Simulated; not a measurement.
**An input for Ca₄MgB₄H₆C₂O₁₈**

```yaml
crystal:
  lattice:
    - [8.963759, -4.355449, 0.0]
    - [8.963759, 4.355449, 0.0]
    - [-0.939495, 0.0, 4.425803]
  atoms:
    - { symbol: ca, position: [0.386582, 0.9252, 0.158548] }
    - { symbol: Ca, position: [0.9252, 0.386582, 0.158548] }
    - { symbol: Ca, position: [0.613418, 0.0748, 0.841452] }
    - { symbol: Ca, position: [0.0748, 0.613418, 0.841452] }
    - { symbol: Mg, position: [0.0, 0.0, 0.0] }
    - { symbol: B, position: [0.22418, 0.77582, 0.5] }
    - { symbol: B, position: [0.77582, 0.22418, 0.5] }
    - { symbol: B, position: [0.096823, 0.096823, 0.618582] }
    - { symbol: B, position: [0.903177, 0.903177, 0.381418] }
    - { symbol: H, position: [0.393308, 0.619474, 0.20552] }
    - { symbol: H, position: [0.619474, 0.393308, 0.20552] }
    - { symbol: H, position: [0.606692, 0.380526, 0.79448] }
    - { symbol: H, position: [0.380526, 0.606692, 0.79448] }
    - { symbol: H, position: [0.213374, 0.213374, 0.699125] }
    - { symbol: H, position: [0.786626, 0.786626, 0.300875] }
    - { symbol: C, position: [0.304999, 0.304999, 0.248665] }
    - { symbol: C, position: [0.695001, 0.695001, 0.751335] }
    - { symbol: O, position: [0.101098, 0.101098, 0.310563] }
    - { symbol: O, position: [0.898902, 0.898902, 0.689437] }
    - { symbol: O, position: [0.191757, 0.919804, 0.720189] }
    - { symbol: O, position: [0.919804, 0.191757, 0.720189] }
    - { symbol: O, position: [0.808243, 0.080196, 0.279811] }
    - { symbol: O, position: [0.080196, 0.808243, 0.279811] }
    - { symbol: O, position: [0.365255, 0.723075, 0.32606] }
    - { symbol: O, position: [0.723075, 0.365255, 0.32606] }
    - { symbol: O, position: [0.634745, 0.276925, 0.67394] }
    - { symbol: O, position: [0.276925, 0.634745, 0.67394] }
    - { symbol: O, position: [0.584802, 0.846051, 0.649148] }
    - { symbol: O, position: [0.846051, 0.584802, 0.649148] }
    - { symbol: O, position: [0.415198, 0.153949, 0.350852] }
    - { symbol: O, position: [0.153949, 0.415198, 0.350852] }
    - { symbol: O, position: [0.175095, 0.175095, 0.824133] }
    - { symbol: O, position: [0.824905, 0.824905, 0.175867] }
    - { symbol: O, position: [0.343421, 0.343421, 0.0353] }
    - { symbol: O, position: [0.656579, 0.656579, 0.9647] }
kpoints:
  mp_grid: { grid: [3, 3, 5] }
scf:
  occupations: { method: fermi_dirac, width: 0.02 }
  max_iter: 80
hamiltonian:
  xc: pbe
  pseudopotentials: { kind: paw }
output:
  forces: true
  stress: true
  populations: true
  efg:
    quadrupole_moments_barn: { Ca: -0.0408, Mg: 0.1994, B: 0.04059, H: 0.00285783, O: -0.02558 }
    contact_densities: true
```

```sh
dft run input.yaml --threads 1 --pin off --max-ram 2560MiB --backend cpu --events-out ev --progress --plain --runs-dir out
```

Q: Does this calculation finish, and if not, why?

A: The program refused the input. The input holds an unknown element. The program says:

```
Error: YAML parse error: error: line 7 column 17: `ca` is not an element symbol (H … Og, case-exact)
 --> <input>:7:17
  |
5 |     - [-0.939495, 0.0, 4.425803]
6 |   atoms:
7 |     - { symbol: ca, position: [0.386582, 0.9252, 0.158548] }
  |                 ^ `ca` is not an element symbol (H … Og, case-exact)
8 |     - { symbol: Ca, position: [0.9252, 0.386582, 0.158548] }
9 |     - { symbol: Ca, position: [0.613418, 0.0748, 0.841452] }
  |
```

Against a sound input the change was `crystal.atoms[0].symbol`: Ca → ca; `scf.max_iter`: not typed → 80.

With the sound settings the run converges and gives V_zz (10²¹ V/m²) Ca 2.05 (η 0.83), Mg 2.00 (η 0.60), B6 -0.14 (η 0.74), B8 -0.74 (η 0.05), H10 4.53 (η 0.09), H14 3.95 (η 0.06), among others; a site carries the number of its first atom in the input. The largest force is 0.3 eV/Å, so the atoms aren't at the calculated equilibrium and relaxing them would move these values.
